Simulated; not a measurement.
Wanted: the native input for a run.

* Task: single point
* Functional: PBE
* Potentials or basis: built-in PAW
* Cutoff: 420 eV (not typed: the program's choice for these potentials)
* k mesh: 6 × 6 × 6
* Occupations: fermi-dirac, width 0.05 eV
* Spin: collinear spin, ferromagnetic start
* Starting moments: [0.25, 0.25, 0.25, 0.25, 0.0, 0.0] μB
* Fixed moment: 1 μB

CaNi2:

```
CELL_PARAMETERS angstrom
0.00000 3.56266 3.56266
3.56266 0.00000 3.56266
3.56266 3.56266 0.00000
ATOMIC_POSITIONS crystal
Ni 0.12500 0.12500 0.62500
Ni 0.12500 0.62500 0.12500
Ni 0.62500 0.12500 0.12500
Ni 0.12500 0.12500 0.12500
Ca 0.75000 0.75000 0.75000
Ca 0.50000 0.50000 0.50000
```

The cell is a database's computed one.

The input as run:

input.yaml

```yaml
crystal:
  lattice:
    - [0.0, 3.5626648874, 3.5626648874]
    - [3.5626648874, 0.0, 3.5626648874]
    - [3.5626648874, 3.5626648874, 0.0]
  atoms:
    - { symbol: Ni, position: [0.125, 0.125, 0.625], spin: 0.25 }
    - { symbol: Ni, position: [0.125, 0.625, 0.125], spin: 0.25 }
    - { symbol: Ni, position: [0.625, 0.125, 0.125], spin: 0.25 }
    - { symbol: Ni, position: [0.125, 0.125, 0.125], spin: 0.25 }
    - { symbol: Ca, position: [0.75, 0.75, 0.75] }
    - { symbol: Ca, position: [0.5, 0.5, 0.5] }
hamiltonian:
  xc: pbe
  pseudopotentials: { kind: paw }
magnetization:
  spin_polarized: true
  initial_magnetization: 1.0
  spin_locking: { lock_magnetization: hard }
kpoints:
  mp_grid: { grid: [6, 6, 6] }
scf:
  occupations: { method: fermi_dirac, width: 0.05 }
  lower_state_search: "off"
output:
  forces: true
  stress: true
  eigenvalues: true
```

Potentials or basis: built-in PAW.

The run is started by

```sh
$ dft run input.yaml --threads 2 --pin off --max-ram 5632MiB --backend cpu --events-out ev --progress --plain --runs-dir out
```

It gave:

The pressure is 3.2 GPa. The net moment is 1.00 μB per cell and the absolute moment is 1.09 μB per cell. The site moments are Ni +0.26; Ca -0.01 μB.

Caveat: the total moment is fixed, so each spin has its own Fermi level; the thresholds are loose for stress.

Wall time 6.3 s on 2 threads of Arm Neoverse V2 (shared host), peak memory 0.45 GiB.
